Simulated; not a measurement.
Na3Cl under changes of volume

One of the cells (28.829 Å³/atom); the others are scaled copies at fixed shape and fractional positions:

```
Cl Na
1.0
     3.48642    0.00000    0.00000
     0.00000    3.48642    0.00000
     0.00000    0.00000    9.48697
Cl Na
1 3
Direct
  0.00000 0.00000 0.00000
  0.50000 0.50000 0.17433
  0.50000 0.50000 0.82567
  0.00000 0.00000 0.50000
```

The cell comes from a database or a generator and needn't be the stable form of this composition.

```yaml
Program: an electronic-structure code
Functional: PBE
Potentials_or_basis: built-in PAW
Cutoff: "420 eV (not typed: the program's choice for these potentials)"
k_mesh: 8 × 8 × 3
Occupations: fermi-dirac, width 0.05 eV
Spin: no spin polarisation
```

```csv
volume (Å³/atom),energy over the lowest point (meV/atom),pressure (GPa),largest force (eV/Å)
27.099,15.73,1.8,0.218
27.676,?,?,?
28.252,5.72,1.0,0.155
28.829,2.70,0.7,0.127
29.405,0.83,0.4,0.101
29.982,0.00,0.1,0.077
30.558,0.12,-0.2,0.054
```

Q: What does the run at 27.676 Å³/atom give?

A: Energy over the lowest point 10.02 meV/atom; pressure 1.4 GPa; largest force 0.185 eV/Å.

Worked out: A Birch-Murnaghan fit of order 3 (a polynomial in V^(-2/3)) to the other rows has its minimum at 30.19 Å³/atom with B0 = V·E''(V) = 13.2 GPa and B' = 4.2 at fixed shape and positions, which overstates the stiffness. It gives 10.02 meV/atom at 27.676 Å³/atom, against the run's 10.02, and -dE/dV = 1.4 GPa, against 1.4.

Energies are extrapolated to zero smearing.

Run times: 7 timed runs behind this (PBE single point; inputs of 4 atoms) took 1.3 to 1.9 s of wall time each (median 1.4 s), on 2 threads of Arm Neoverse V2. Launch command: `dft run input.yaml --threads 2 --pin off --max-ram 5120MiB --backend cpu --events-out ev --progress --plain --runs-dir out`. The hosts were shared, and the program was a development build.
